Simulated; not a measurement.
Crystal: CrBr2.

```xyz
3
Lattice="3.7447 -1.8311 0.0000 3.7447 1.8311 0.0000 -0.7268 0.0000 6.4659" Properties=species:S:1:pos:R:3 pbc="T T T"
Br    2.0956    0.0000    4.9579
Br    4.6669    0.0000    1.5080
Cr    0.0000    0.0000    0.0000
```

The cell is a database's computed one.

Base run:

```yaml
Program: an electronic-structure code
Functional: PBEsol
Potentials_or_basis: all-electron LAPW, scalar-relativistic
Cutoff: 250 eV (chosen from the basis error)
Basis_error_allowed: 0.002 eV/atom
k_mesh: 8 × 8 × 4
Occupations: fermi-dirac, width 0.05 eV
Spin: collinear spin, ferromagnetic start
Starting_moments: "[0.0, 0.0, 3.0] μB"
```

Its results: band gap on the k mesh 0.43 eV, indirect (least direct gap 0.64 eV); pressure -2.4 GPa; net moment 4.00 μB per cell; site moments Br -0.02; Cr +3.69 μB; largest force 0.396 eV/Å.

The run is repeated on the same cell with these changes: functional from PBEsol to LDA. What comes out?

Band gap on the k mesh 0.28 eV, indirect (least direct gap 0.50 eV); pressure -4.2 GPa; net moment 4.00 μB per cell; site moments Br -0.01; Cr +3.67 μB; largest force 0.579 eV/Å.

LDA binds more tightly than PBEsol, so the same cell stands under less pressure.

Caveats: this functional lacks dispersion, which binds the layers, so the pressure and a relaxed spacing across them are unreliable (some runs).

A k mesh can miss the band edges.

Wall times with 3 atoms in the input: LDA band structure, 39 s; PBEsol band structure, 42 s. They ran on 4 threads of Arm Neoverse V1. Launch command: `dft run input.yaml --threads 4 --pin off --max-ram 12288MiB --backend cpu --events-out ev --progress --plain --runs-dir out`. This isn't a like-for-like benchmark. The hosts were shared, and the program was a development build.
